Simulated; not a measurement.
The system is LuSb.

```xyz
2
Lattice="0.0000 3.0393 3.0393 3.0393 0.0000 3.0393 3.0393 3.0393 0.0000" Properties=species:S:1:pos:R:3 pbc="T T T"
Lu    0.0000    0.0000    0.0000
Sb    3.0393    3.0393    3.0393
```

The cell is a database's computed one.

Base run:

* Program: an electronic-structure code
* Functional: r2SCAN
* Potentials or basis: built-in PAW
* Cutoff: 500 eV (not typed: the program's choice for these potentials)
* k mesh: 8 × 8 × 8
* Occupations: fermi-dirac, width 0.05 eV
* Spin: no spin polarisation

Its results: band gap on the k mesh none (metal or under the smearing width); pressure -0.1 GPa.

**Question.** After a change of settings the same cell gave: band gap on the k mesh none (metal or under the smearing width); pressure 2.4 GPa. Which change was it?
A. functional from r2SCAN to PBE; cutoff from 500 eV (not typed: the program's choice for these potentials) to 420 eV (not typed: the program's choice for these potentials); occupations from fermi-dirac, width 0.05 eV to gaussian, width 0.012 eV
B. functional from r2SCAN to PBEsol; cutoff from 500 eV (not typed: the program's choice for these potentials) to 420 eV (not typed: the program's choice for these potentials)
C. functional from r2SCAN to BLYP; cutoff from 500 eV (not typed: the program's choice for these potentials) to 420 eV (not typed: the program's choice for these potentials)
D. functional from r2SCAN to RPBE; cutoff from 500 eV (not typed: the program's choice for these potentials) to 420 eV (not typed: the program's choice for these potentials)

**Answer.** D.

Caveats: spin-orbit coupling is left out, which moves the levels of the heavy elements; the PAW data sets come from PBE, with cores solved anew for the run's functional, which leaves a small shift of forces and pressure.

Cost: 6 timed runs behind this (inputs of 2 atoms) needed 1.1 to 6.2 s of wall time each (median 2.4 s), on 2 threads of Intel Xeon Platinum 8488C (Sapphire Rapids). Among them: PBE single point, 1.1 s; RPBE band structure, 2.2 s; PBEsol band structure, 2.4 s; BLYP band structure, 2.6 s; r2SCAN band structure, 6.2 s. The times give a sense of scale, and aren't a controlled comparison. The hosts were shared, so the times are rough. The program was a development build.
